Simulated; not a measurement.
Crystal: TiS2.

```
Ti S
1.0
     3.41200    0.00000    0.00000
    -1.70600    2.95488    0.00000
     0.00000    0.00000    5.69500
Ti S
1 2
Direct
  0.00000 0.00000 0.00000
  0.66667 0.33333 0.75000
  0.33333 0.66667 0.25000
```

Below is the output of the program for this cell. Logs are shortened: lines on timing, memory, paths and dates and some standing lists are left out, and cuts for length are marked.

```text
Warning: RAYON_NUM_THREADS=2 ignored (pool sized by the plan → 2); use --threads N
scf.n_extra_bands = 7 over 12 filled bands (N_el = 24.0): the run solves 19 bands
Engine: dft, x86_64-unknown-linux-gnu
Pseudopotentials: kind: paw
Pseudopotential: Ti, paw, valence charge 12, recommended cutoff 420 eV (normal), Ti.paw
Pseudopotential: S, paw, valence charge 6, recommended cutoff 420 eV (normal), S.paw
Functional definition: BLYP
  parameter beta = 0.0042
  parameter a = 0.04918
  parameter b = 0.132
  parameter c = 0.2533
  parameter d = 0.349
  exchange = b88_x(beta = beta)
  correlation = lyp_c(a = a, b = b, c = c, d = d)
Crystal: 3 atoms, lattice volume = 57.417 Å³
Basis set: ecut = 420 eV, 1123 PW (Γ), exchange–correlation on 48×48×80 points (8 copies of the dense FFT grid, shifted against one another)
Bands: 19, of which v1, the nominal top of the filled ones, is band 12 counted from 1 (11 counted from 0)
Symmetry: 12 space group operations
Space group: P-3m1 (ITA 164), of the structure as read, at distance tolerance 3.9e-5 Å
k-points: 50 of 405
Non-local potential: Ti, projectors of the file, l = 0: 3, l = 1: 2, l = 2: 3, l = 3: 1
Non-local potential: S, projectors of the file, l = 0: 2, l = 1: 2, l = 2: 2
PAW form: soft (Blöchl's): semilocal exchange-correlation on the pseudo side does not see the compensation charge
PAW frozen core: Ti, regenerated for the run's functional, and the local potential with it (the file was generated under x = pbe(κ = 0.804, μ = 0.2195149727645171), c = pbe(β = 0.06672455060314922))
PAW frozen core: S, regenerated for the run's functional, and the local potential with it (the file was generated under x = pbe(κ = 0.804, μ = 0.2195149727645171), c = pbe(β = 0.06672455060314922))
PAW one-centre angular grid: Ti, 590 points (default); XC on 64 Gauss nodes
PAW one-centre angular grid: S, 110 points (default); XC on 64 Gauss nodes
Initial density: superposition of atomic densities (neutral atoms: chi_scale 0, normalization atom), corrected by the library's trained network
Initial wavefunctions: pseudopotential atomic-orbital guess
Functional: x = b88, c = lyp
SCF iter   1: F=—  HF=-4323.088463 eV  |F-HF|=—  |Δ(HF+E_count)|=         —  Δρ=1.00e-2  dr2=9.64e-2  ethr=1.77e-3  ⟨swp⟩=5.1  Hψ=5085  notcnv=0
preconditioner: auto → Kerker (q_TF=auto, 2.359 Å⁻¹)  [metal: Δε(μ)=0.054 eV  Ē_g=8.925 eV  σ=0.050 eV  W_gap=0.25  n_scr=10 (ndim 8)  ℏωp=19.6 eV  f_vac=0.009  D(μ)=0.36/eV (n_scr^D=0)]
SCF iter   2: F=—  HF=-4323.071186 eV  |F-HF|=—  |Δ(HF+E_count)|=   1.73e-2  Δρ=5.32e-3  dr2=2.93e-2  ethr=4.02e-4  ⟨swp⟩=2.0  Hψ=1590  notcnv=0  defer=19
SCF iter   3: F=—  HF=-4323.065026 eV  |F-HF|=—  |Δ(HF+E_count)|=   6.16e-3  Δρ=6.70e-4  dr2=5.44e-4  ethr=1.22e-4  ⟨swp⟩=2.1  Hψ=1473  notcnv=0  defer=78
SCF iter   4: F=—  HF=-4323.065034 eV  |F-HF|=—  |Δ(HF+E_count)|=   7.84e-6  Δρ=1.76e-4  dr2=2.70e-5  ethr=2.26e-6  ⟨swp⟩=2.3  Hψ=1337  notcnv=0  defer=78
SCF iter   5: F=—  HF=-4323.065090 eV  |F-HF|=—  |Δ(HF+E_count)|=   5.54e-5  Δρ=5.31e-5  dr2=2.56e-6  ethr=1.12e-7  ⟨swp⟩=2.0  Hψ=1156  notcnv=0  defer=78
SCF iter   6: F=—  HF=-4323.065090 eV  |F-HF|=—  |Δ(HF+E_count)|=   5.81e-8  Δρ=1.35e-5  dr2=2.96e-7  ethr=1.07e-8  ⟨swp⟩=2.3  Hψ=1199  notcnv=0  defer=78
SCF iter   7: F=-4323.065090 eV  HF=-4323.065090 eV  |F-HF|=3.79e-9  |Δ(HF+E_count)|=   2.61e-8  Δρ=4.40e-6  dr2=2.09e-8  ethr=4.17e-10  ⟨swp⟩=8.2  Hψ=3922  notcnv=0
SCF 1 converged in 7 iterations: F = -4323.065090 eV  dr2 = 2.09e-8
  greatest PAW one-centre occupation: 0.999 electrons in one spin orbital (limit 2), on the Ti atom at site 0 (counted from 0), in its partial waves of l = 0
NSCF: frozen V_eff on 129 k-points
SCF converged after 7 iterations
Free energy (F): -4323.065090 eV
Harris-Foulkes:  -4323.065090 eV  (|F-HF|=3.79e-9)
Internal energy: -4323.060436 eV  (E = F + TS)
E sigma→0 (E₀):  -4323.062763 eV
Entropy (-TS):   -0.004654 eV (-1.551 meV/atom)
Fermi energy:    8.176597 eV
--- Per-component energies (eV) ---
  E_band       = -205.468819
  E_kinetic    = 488.004665
  E_local      = -1574.496118  (includes V_loc(G=0)·N_el)
  E_nonlocal   = 64.597094
  E_hartree    = 643.777682
  E_xc         = -289.432211
  E_vxc        = -292.082576  (∫ρ·V_xc dr)
  E_paw        = -2266.462700  (= ΣΔE_a)
  E_vpaw       = -179.050558  (= ΣTr[D̂ρ^β])
  E_aug_tail   = 0.000127  (compensation charges beyond the density's cutoff)
  E_ewald      = -1389.101467
  E_core_change = 0.052492  (= ΣΔE_core)
  E_smearing   = -0.004654  (= −TS)
  E_closure    = 0.000000  (closes the sum)
  Σ components = -4323.065090   (vs F -4323.065090, Δ=0.00e0)
--- Forces (eV/Å), atoms counted from 1 ---
  atom   1  Ti     0.00000000    -0.00000000     0.00000000
  atom   2  S      0.00000000    -0.00000000    -0.01227160
  atom   3  S      0.00000000     0.00000000     0.01227160
  max |Σ_I F_I| component: 1.73e-18 eV/Å
--- Stress (GPa, compression-positive) ---
        5.315019       0.000000       0.000000
        0.000000       5.315019      -0.000000
        0.000000      -0.000000       4.553659
  P = ⅓ Tr σ = 5.0612 GPa (50.612 kbar)
--- Band table (eV; the first three rows and the last of 50) ---
  k-point 0: bands = ["-49.4188", "-25.7129", "-25.6778", "-25.6778", "-5.5416", "-3.9030", "2.9446", "5.3931", "5.3931", "8.1301", "8.2205", "8.2205", "8.6378", "8.6378", "9.0664", "11.5391", "11.5391", "14.4925", "15.2249"]
  k-point 1: bands = ["-49.4188", "-25.7129", "-25.6778", "-25.6778", "-5.4459", "-4.0722", "3.3123", "5.4081", "5.4081", "7.3180", "8.1576", "8.1576", "8.6329", "8.6329", "9.4022", "11.6396", "11.6396", "14.6205", "15.7235"]
  k-point 2: bands = ["-49.4188", "-25.7130", "-25.6778", "-25.6778", "-5.2249", "-4.4046", "4.1852", "5.4331", "5.4331", "6.0668", "8.0609", "8.0609", "8.6233", "8.6233", "9.6226", "11.8026", "11.8026", "14.9244", "16.4820"]
  k-point 49: bands = ["-49.4056", "-25.7646", "-25.7646", "-25.6847", "-3.7172", "-3.7172", "3.9215", "3.9215", "4.3576", "5.3034", "5.9325", "5.9325", "9.3208", "9.6211", "9.6211", "11.6573", "11.6573", "16.2180", "16.2180"]
```

Task: Write the input and the command behind it.

Result: Band structure with BLYP, no spin polarisation. The files as run (others can give the same):

input.yaml
```yaml
crystal:
  lattice:
    - [3.412, 0.0, 0.0]
    - [-1.706, 2.9548786777, 0.0]
    - [0.0, 0.0, 5.695]
  atoms:
    - { symbol: Ti, position: [0.0, 0.0, 0.0] }
    - { symbol: S, position: [0.6666666667, 0.3333333333, 0.75] }
    - { symbol: S, position: [0.3333333333, 0.6666666667, 0.25] }
hamiltonian:
  xc: blyp
  pseudopotentials: { kind: paw }
kpoints:
  mp_grid: { grid: [9, 9, 5] }
  band_path:
    path:
      - [[0.0, 0.0, 0.0], [0.5, 0.0, 0.0], [0.3333333333, 0.3333333333, 0.0], [0.0, 0.0, 0.0], [0.0, 0.0, 0.5], [0.5, 0.0, 0.5], [0.3333333333, 0.3333333333, 0.5], [0.0, 0.0, 0.5]]
      - [[0.5, 0.0, 0.5], [0.5, 0.0, 0.0]]
      - [[0.3333333333, 0.3333333333, 0.0], [0.3333333333, 0.3333333333, 0.5]]
    npoints: 14
scf:
  occupations: { method: fermi_dirac, width: 0.05 }
  n_extra_bands: 7
output:
  forces: true
  stress: true
  eigenvalues: true
  fatbands: false
```

Potentials or basis: built-in PAW.
Launch:
```console
$ dft run input.yaml --threads 2 --pin off --max-ram 5632MiB --backend cpu --events-out ev --progress --plain --runs-dir out
```

Caveat: the PAW data sets come from PBE, with cores solved anew for the run's functional, which leaves a small shift of forces and pressure.

The BLYP band structure behind this (3 atoms in its input) took 1 s on 2 threads of AMD EPYC 9R45 (Zen 5), with a peak memory of 0.42 GiB. The host was shared with other jobs. The program was a development build.
